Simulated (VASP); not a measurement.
The system is TiClO.

```xyz
6
Lattice="3.3800 0.0000 0.0000 0.0000 3.7900 0.0000 0.0000 0.0000 8.0300" Properties=species:S:1:pos:R:3 pbc="T T T"
Ti    1.6900    0.0000    7.0503
Ti    0.0000    1.8950    0.9797
Cl    0.0000    0.0000    5.4604
Cl    1.6900    1.8950    2.5696
O     0.0000    0.0000    0.5220
O     1.6900    1.8950    7.5080
```

- Program: VASP 6.6.1
- Task: relaxation of cell and atoms
- Functional: PBE
- Potentials or basis: VASP PAW PBE potentials, release 64 (Ti_sv, Cl, O)
- Cutoff: 600 eV
- k mesh: 6 × 5 × 3
- Occupations: fermi-dirac, width 0.05 eV
- Spin: no spin polarisation

At the start: pressure 2.3 GPa; volume 17.14 Å³/atom.

**Question.** Where does the relaxation end?

**Answer.** Over 38 steps the energy falls by 93.8 meV/atom and the volume is 18.26 Å³/atom (+6.5 %); space group Pmmn (No. 59, to 0.05 Å).

The path:
```csv
step,energy change (eV),largest force (eV/Å),pressure (GPa),volume (Å³)
1,0.0000,1.6007,2.34,102.87
2,-0.1742,0.6257,-2.58,106.60
3,-0.2002,0.1670,-1.49,105.58
4,-0.3026,0.2170,-0.80,104.10
5,-0.3327,0.3193,0.07,102.90
6,-0.3329,0.3414,0.17,102.78
7,-0.3534,0.3674,0.00,102.91
8,-0.3571,0.5806,-0.08,102.99
9,-0.3690,0.5898,-0.11,103.01
10,-0.4023,0.6538,-0.28,103.08
11,-0.4464,0.5395,-0.90,103.19
12,-0.4802,0.4050,0.21,102.31
13,-0.4868,0.4354,1.17,101.57
14,-0.5180,0.3931,0.94,102.17
15,-0.5325,0.3120,0.61,103.27
16,-0.5375,0.2986,0.72,102.81
17,-0.5383,0.2627,0.69,102.93
18,-0.5475,0.2424,-0.15,103.88
19,-0.5484,0.2325,-0.48,104.27
20,-0.5538,0.0699,0.22,104.07
21,-0.5538,0.0697,0.29,104.04
22,-0.5545,0.0859,-0.06,104.50
23,-0.5545,0.0633,0.02,104.40
24,-0.5549,0.0590,0.02,104.53
25,-0.5559,0.0463,0.00,104.93
26,-0.5569,0.0657,-0.03,105.73
27,-0.5573,0.0615,-0.02,105.81
28,-0.5581,0.0492,0.00,106.06
29,-0.5593,0.0581,0.04,106.56
30,-0.5593,0.1212,0.16,107.56
31,-0.5597,0.0903,0.10,107.08
32,-0.5601,0.0800,0.09,107.24
33,-0.5611,0.0489,0.06,107.73
34,-0.5617,0.0702,0.01,108.70
35,-0.5620,0.0579,0.03,108.83
36,-0.5623,0.0209,0.08,109.21
37,-0.5624,0.0137,0.09,109.28
38,-0.5625,0.0144,-0.02,109.53
```

Final structure:
```yaml
crystal:
  lattice:
    - [3.27574, 0.00000, 0.00000]
    - [0.00000, 4.06401, 0.00000]
    - [0.00000, 0.00000, 8.22779]
  atoms:
    - { symbol: Ti, position: [0.50000, 0.00000, 0.92000] }
    - { symbol: Ti, position: [0.00000, 0.50000, 0.08000] }
    - { symbol: Cl, position: [0.00000, 0.00000, 0.70045] }
    - { symbol: Cl, position: [0.50000, 0.50000, 0.29955] }
    - { symbol: O, position: [0.00000, 0.00000, 0.06927] }
    - { symbol: O, position: [0.50000, 0.50000, 0.93073] }
```

Caveat: this functional lacks dispersion, which binds the layers, so the pressure and a relaxed spacing across them are unreliable.

Time and hardware: the PBE cell relaxation behind this (6 atoms in its input) took 36 min (wall time) on one MPI rank of Intel Xeon Platinum 8488C (Sapphire Rapids). Command: `mpirun -np 1 vasp_std > vasp.out`. The host was shared with other jobs, which can slow a run.
